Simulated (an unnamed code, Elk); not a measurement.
**Bands of ScAs**

```yaml
crystal:
  lattice:
    - [0.00000, 2.74350, 2.74350]
    - [2.74350, 0.00000, 2.74350]
    - [2.74350, 2.74350, 0.00000]
  atoms:
    - { symbol: Sc, position: [0.00000, 0.00000, 0.00000] }
    - { symbol: As, position: [0.50000, 0.50000, 0.50000] }
```

Atoms are numbered in the order listed.

The cell is COD entry 9008711, as deposited and not checked against the literature; nothing was relaxed. It differs from other determinations.

Theory: DFT, PBE, all-electron APW+lo, Dirac cores, scalar-relativistic bands with second-variational spin-orbit coupling in Elk 11.2.3 with local patches.

Numerical set-up: a Γ-centred 9×9×9 k mesh, Fermi–Dirac smearing of 0.0544 eV, R·Kmax = 8 on the mean sphere radius, lmax = 10, no spin polarisation; the unnamed code's LAPW agrees with Elk's plain run of this crystal in finding no gap (where the two part, Elk's levels and gaps are left out); second-variational spin–orbit splittings of p shells run somewhat low.

Points in fractions of the reciprocal vectors of this cell: Γ (0, 0, 0), X (0.5, 0, 0.5), U (0.625, 0.25, 0.625), K (0.375, 0.375, 0.75), L (0.5, 0.5, 0.5), W (0.5, 0.25, 0.75). The path joins them by straight lines in the order Γ–X–U–K–Γ–L–W–X; legs that retrace an earlier one aren't tabulated. Energies are in eV from the Fermi level.

Task: Is there a gap?

Result: none: bands cross the Fermi level, a metal.

Task: List the levels between -14 and 8 eV at the symmetry points.

Result: 
Γ: -11.63 (×2), 0.62 (×2), 0.95 (×4), 0.97 (×2), 0.98 (×4), 1.37 (×4), 4.82 (×2)
X: -10.11 (×2), -3.71 (×2), -1.08 (×2), -0.89 (×2), -0.55 (×2), 2.01 (×2), 2.83 (×2), 2.85 (×2), 3.36 (×2), 4.40 (×2)
U: -9.96 (×2), -3.40 (×2), -3.12 (×2), -1.57 (×2), 1.08 (×2), 2.59 (×2), 2.94 (×2), 3.17 (×2), 3.43 (×2), 6.00 (×2)
K: -9.96 (×2), -3.40 (×2), -3.12 (×2), -1.57 (×2), 1.08 (×2), 2.59 (×2), 2.94 (×2), 3.17 (×2), 3.43 (×2), 6.00 (×2)
L: -9.99 (×2), -4.84 (×2), -2.01 (×2), -1.90 (×2), 2.43 (×4), 2.86 (×2), 4.07 (×2), 5.94 (×2), 6.05 (×2), 7.26 (×2), 7.28 (×2)
W: -9.92 (×2), -3.08 (×2), -2.99 (×2), -2.45 (×2), 2.13 (×2), 2.17 (×2), 2.72 (×2), 2.85 (×2), 3.19 (×2)

Wall-clock times with 2 atoms in the input: unnamed code, 23 s on one thread (processor not recorded). The unnamed code was a development build.
